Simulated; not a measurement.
Input and command of a calculation (plane waves; scalar-relativistic PAW potentials unless the input names others):

```yaml
crystal:
  lattice:
    - [-1.2324898335, -2.1347350114, 0.0]
    - [1.2324898335, -2.1347350114, 0.0]
    - [0.0, 0.0, 16.4768657407]
  atoms:
    - { symbol: C, position: [1.0, 1.0, 0.7156448238] }
    - { symbol: C, position: [1.0, 1.0, 0.3066815552] }
    - { symbol: C, position: [0.0, 0.0, 0.1021999208] }
    - { symbol: C, position: [0.0, 0.0, 0.5111631895] }
    - { symbol: C, position: [0.6666666667, 0.6666666667, 0.7156448238] }
    - { symbol: C, position: [0.6666666667, 0.6666666667, 0.3066815552] }
    - { symbol: C, position: [0.3333333333, 0.3333333333, 0.1021999208] }
    - { symbol: C, position: [0.3333333333, 0.3333333333, 0.5111631895] }
basis:
  ecutwfc: 420
  ecutrho_ratio: 0
kpoints:
  mp_grid: { grid: [22, 22, 4] }
hamiltonian:
  xc: pbe
  dispersion: d3bj
scf:
  occupations: { method: gaussian, width: 0.15 }
  max_iter: 75
output:
  forces: true
  eigenvalues: true
  stress: true
```

```bash
dft run input.yaml --threads 2 --pin off --max-ram 5120MiB --backend cpu --events-out ev --progress --plain --runs-dir out
```

Q: What will the program do with this input?

A: The program refuses it, because of a density cutoff too low for products of the waves, which reach up to 4 times the waves' cutoff (basis.ecutrho_ratio: not typed → 0). Without that key it is accepted.

Abridged log:
```
Error: invalid value for `basis.ecutrho_ratio`: must be in [1, 1024]; got 0
```